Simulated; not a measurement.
The system is MnH2O2 (Pyrochroite).

```
CELL_PARAMETERS angstrom
3.25000 0.00000 0.00000
-1.62500 2.81458 0.00000
0.00000 0.00000 4.48000
ATOMIC_POSITIONS crystal
Mn 0.00000 0.00000 0.00000
O 0.66667 0.33333 0.77400
O 0.33333 0.66667 0.22600
H 0.66667 0.33333 0.55400
H 0.33333 0.66667 0.44600
```

Base run:

- Program: an electronic-structure code
- Functional: PBE
- Potentials or basis: built-in PAW
- Cutoff: 420 eV (not typed: the program's choice for these potentials)
- k mesh: 8 × 8 × 5
- Occupations: fermi-dirac, width 0.05 eV
- Spin: collinear spin, ferromagnetic start
- Starting moments: [4.0, 0.0, 0.0, 0.0, 0.0] μB
- Fixed moment: 4 μB

Its results: pressure 3.6 GPa; site moments Mn +3.43; O +0.02; H +0.00 μB; largest force 0.632 eV/Å.

Question: After a change of settings the same cell gave: pressure -7.4 GPa; site moments Mn +0.89; O -0.01; H +0.00 μB; largest force 0.508 eV/Å. Which change was it?
A. fixed moment from 4 μB to 6 μB; moments at the start from [4.0, 0.0, 0.0, 0.0, 0.0] to [6.0, 0.0, 0.0, 0.0, 0.0]
B. fixed moment from 4 μB to 1 μB; moments at the start from [4.0, 0.0, 0.0, 0.0, 0.0] to [1.0, 0.0, 0.0, 0.0, 0.0]
C. fixed moment from 4 μB to 5 μB; moments at the start from [4.0, 0.0, 0.0, 0.0, 0.0] to [5.0, 0.0, 0.0, 0.0, 0.0]
D. fixed moment from 4 μB to 3 μB; moments at the start from [4.0, 0.0, 0.0, 0.0, 0.0] to [3.0, 0.0, 0.0, 0.0, 0.0]

Answer: B.

Caveats: the total moment is fixed, so each spin has its own Fermi level; a cell with one magnetic atom can't hold antiferromagnetic order, which such compounds often take; the thresholds are loose for stress.

Time and hardware: 7 timed runs behind this (PBE single point; inputs of 5 atoms) took 2.6 to 15 s of wall time each (median 3.5 s), on 2 threads of Intel Xeon Platinum 8259CL (Skylake/Cascade Lake). Launch command: `dft run input.yaml --threads 2 --pin off --max-ram 5632MiB --backend cpu --events-out ev --progress --plain --runs-dir out`. The hosts were shared, and the program was a development build.
